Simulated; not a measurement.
# RbNbCl₆ — ³⁷Cl NMR of the central transition

Cell: a computed structure from the Materials Project (it need not be an observed phase), atoms as given.

```cif
data_RbNbCl6
_symmetry_space_group_name_H-M 'C2/c'
_symmetry_Int_Tables_number 15
_cell_length_a 12.0882
_cell_length_b 6.2777
_cell_length_c 12.2077
_cell_angle_alpha 90.000
_cell_angle_beta 101.714
_cell_angle_gamma 90.000
loop_
_atom_site_label
_atom_site_type_symbol
_atom_site_symmetry_multiplicity
_atom_site_Wyckoff_symbol
_atom_site_fract_x
_atom_site_fract_y
_atom_site_fract_z
Rb Rb 4 e 0.5000 0.3934 0.7500
Nb Nb 4 c 0.2500 0.7500 0.5000
Cl5 Cl 8 f 0.4205 0.8954 0.6055
Cl9 Cl 8 f 0.7141 0.0854 0.6647
Cl13 Cl 8 f 0.1486 0.9429 0.0366
```

One atom of each set is listed; the run and its k-mesh use a cell of 16 atoms with edges of 6.81, 6.81, 12.21 Å.

All values are calculated (DFT, r2SCAN, plane waves and PAW, scalar-relativistic, 500 eV cutoff, Γ-centred 5×5×3 k-points, Fermi–Dirac smearing 0.02 eV), not measured.

³⁷Cl has I = 3/2 and Q = -63.93 mb (Pyykkö 2018); at 11.7 T its Larmor frequency is ν₀ = 40.7 MHz. Only the quadrupole interaction is simulated: positions count from each site's isotropic chemical shift, and shift anisotropy, dipolar and J coupling are left out.

Problem. Give C_Q, η, the quadrupolar product P_Q = |C_Q|(1 + η²/3)^½, the second-order isotropic shift and the breadth of the pattern (static powder) for each Cl site.

Solution. 

| site | first shell | C_Q (MHz) | η | P_Q (MHz) | δ_QIS (ppm) | breadth (kHz) |
| --- | --- | --- | --- | --- | --- | --- |
| Cl5 | 1 Nb at 2.38 Å | -12.7 | 0.15 | 12.7 | -2442 | 580 |
| Cl9 | 1 Nb at 2.38 Å | -11.9 | 0.28 | 12.0 | -2182 | 562 |
| Cl13 | 1 Nb at 2.37 Å | -11.5 | 0.16 | 11.5 | -2014 | 483 |

δ_QIS = −(ν_Q²/30ν₀²)[I(I+1) − 3/4](1 + η²/3) × 10⁶ ppm with ν_Q = 3|C_Q|/[2I(2I−1)]; it falls as 1/B₀² in ppm, and the breadth as 1/B₀ in kHz.

At Cl5, Cl9 and Cl13 V_zz points along its bond to Nb (within 3°) in each case.

With ν_Q/ν₀ up to 0.16, terms beyond second order are no longer negligible.

Without spin–orbit coupling (the program notes it for Nb) the gradients can shift by some per cent, and by up to a factor of two, as the program warns.

The run behind this (16 atoms in its input) needed 89 s of wall time on one thread of Intel Xeon Platinum 8488C (Sapphire Rapids). The command was `dft run input.yaml --threads 1 --pin off --max-ram 2560MiB --backend cpu --events-out ev --progress --plain --runs-dir out`. The host was shared, and the program was a development build.
